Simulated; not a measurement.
Input and command of a calculation (plane waves; scalar-relativistic PAW potentials unless the input names others):

```yaml
crystal:
  lattice:
    - [2.7488179333, 0.0, 0.0137440897]
    - [-1.3744089666, 2.3805461606, -0.0068720448]
    - [0.0126695027, 0.0, 2.5339005437]
  atoms:
    - { symbol: Mo, position: [0.0, 0.0, 0.5] }
basis:
  ecutwfc: 500
kpoints:
  mp_grid: { grid: [24, 24, 24] }
hamiltonian:
  xc: r2scan
scf:
  occupations: { method: fixed }
  max_iter: 75
output:
  forces: true
  eigenvalues: true
  stress: true
```

```bash
dft run input.yaml --threads 1 --pin off --max-ram 2560MiB --backend cpu --events-out ev --progress --plain --runs-dir out
```

Abridged log:
```
Basis set: ecut = 500 eV, 405 PW (Γ), exchange–correlation on 96×96×80 points (64 copies of the dense FFT grid, shifted against one another)
Bands: 11, of which v1, the nominal top of the filled ones, is band 7 counted from 1 (6 counted from 0)
Symmetry: 4 space group operations
k-points: 3614 of 13824
SCF iter   1: F=—  HF=-4966.573627 eV  |F-HF|=—  |Δ(HF+E_count)|=         —  Δρ=1.77e-2  dr2=4.13e-2  dr2_τ=1.55e-2  ethr=1.77e-3  ⟨swp⟩=4.0  Hψ=216287  notcnv=0  defer=6198
SCF iter   2: F=—  HF=-4966.560318 eV  |F-HF|=—  |Δ(HF+E_count)|=   1.33e-2  Δρ=5.23e-3  dr2=2.15e-3  dr2_τ=6.48e-4  ethr=2.95e-4  ⟨swp⟩=3.0  Hψ=95562  notcnv=0  defer=7185
SCF iter   3: F=—  HF=-4966.560268 eV  |F-HF|=—  |Δ(HF+E_count)|=   4.99e-5  Δρ=1.40e-3  dr2=9.81e-5  dr2_τ=2.66e-5  ethr=1.54e-5  ⟨swp⟩=3.0  Hψ=70956  notcnv=0  defer=7215
SCF iter   4: F=—  HF=-4966.560338 eV  |F-HF|=—  |Δ(HF+E_count)|=   6.99e-5  Δρ=4.50e-4  dr2=8.59e-6  dr2_τ=2.15e-6  ethr=7.01e-7  ⟨swp⟩=2.5  Hψ=58060  notcnv=0  defer=7011
SCF iter   5: F=-4966.560349 eV  HF=-4966.560349 eV  |F-HF|=6.64e-8  |Δ(HF+E_count)|=   1.10e-5  Δρ=3.26e-5  dr2=7.52e-8  dr2_τ=8.05e-9  ethr=6.13e-8  ⟨swp⟩=2.0  Hψ=50674  notcnv=0  defer=7142
SCF iter   6: F=-4966.560349 eV  HF=-4966.560349 eV  |F-HF|=1.08e-9  |Δ(HF+E_count)|=   8.41e-8  Δρ=5.15e-6  dr2=1.49e-9  dr2_τ=2.01e-10  ethr=5.37e-10  ⟨swp⟩=5.3  Hψ=200821  notcnv=0
SCF 1 converged in 6 iterations: F = -4966.560349 eV  dr2 = 1.49e-9
SCF converged after 6 iterations
Free energy (F): -4966.560349 eV
Harris-Foulkes:  -4966.560349 eV  (|F-HF|=1.08e-9)
Internal energy: -4966.560349 eV  (E = F + TS)
E sigma→0 (E₀):  -4966.560349 eV
Fermi energy:    20.482229 eV
--- Forces (eV/Å), atoms counted from 1 ---
  atom   1  Mo     0.00000000     0.00000000     0.00000000
--- Stress (GPa, compression-positive) ---
        4.887218       0.000000       1.255599
        0.000000       4.237247       0.000000
        1.255598       0.000000      -3.948197
  P = ⅓ Tr σ = 1.7254 GPa (17.254 kbar)
```

Q: What should be changed?

A: The fault is fixed occupations on a metal: they fill the same number of bands at every k-point, while the true filling differs from point to point (scf.occupations: {"method": "gaussian", "width": 0.15} → {"method": "fixed"}, the first being the value of the sound run). Setting it back cures it. The run converged all the same, with an energy at zero smearing 102 meV/atom above the reference's, pressure 1.73 GPa, largest force 0.000 eV/Å, no gap on the mesh, so convergence alone doesn't show that an input is right. A reference run from the same start on usual settings converged with pressure -0.16 GPa, largest force 0.000 eV/Å, no gap on the mesh.

It took 49 s on 1 thread of Intel(R) Xeon(R) 6975P-C (Granite Rapids), with other jobs on the host, peak memory 1.1 GiB.